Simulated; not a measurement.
## Two states of NiF₂

```
Ni F
1.0
     4.63055    0.00000    3.07031
     0.00000    4.63055    0.00000
     4.63055    0.00000   -3.07031
Ni F
4 8
Cartesian
  0.0000 0.0000 0.0000
  4.6305 0.0000 0.0000
  2.3153 2.3153 -1.5352
  2.3153 2.3153 1.5352
  1.3984 1.3984 0.0000
  6.0290 1.3984 0.0000
  5.5474 3.7137 -1.5352
  5.5474 3.7137 1.5352
  3.2321 3.2321 0.0000
  7.8627 3.2321 0.0000
  3.7137 0.9168 -1.5352
  3.7137 0.9168 1.5352
```

The numbers come from plane-wave PAW DFT: r2SCAN, 500 eV, 4×4×4 Γ-centred k points, cold occupations (width 0.0406 eV). Nothing was relaxed.

State A: Ni1 down, Ni2 down, Ni3 up, Ni4 up (collinear spin). State B: Ni1 up, Ni2 down, Ni3 up, Ni4 down (collinear spin).

**Question.** Compare the two self-consistent states.

**Answer.** State A is lower by 4.8 meV an atom at zero smearing.

| state | free energy (meV/atom) | largest moment in a small sphere (μB) | net moment (μB/cell) | gap on mesh (eV) | pressure (GPa) | largest force (eV/Å) |
| --- | --- | --- | --- | --- | --- | --- |
| A | 0.0 | 1.70 | 0.00 | 3.05 | 0.5 | 0.09 |
| B | 4.8 | 1.71 | 0.00 | 2.91 | 0.7 | 0.13 |

Origin: a database entry at a rescaled volume. Caveats: gaps of Fe, Co and Ni magnets come out low on these datasets.

Timing: of two timed runs behind this (inputs of 12 atoms), the shorter took 1.9 min of wall time and the longer 3.6 min, on 2 threads (processor not recorded). The program was a development build.
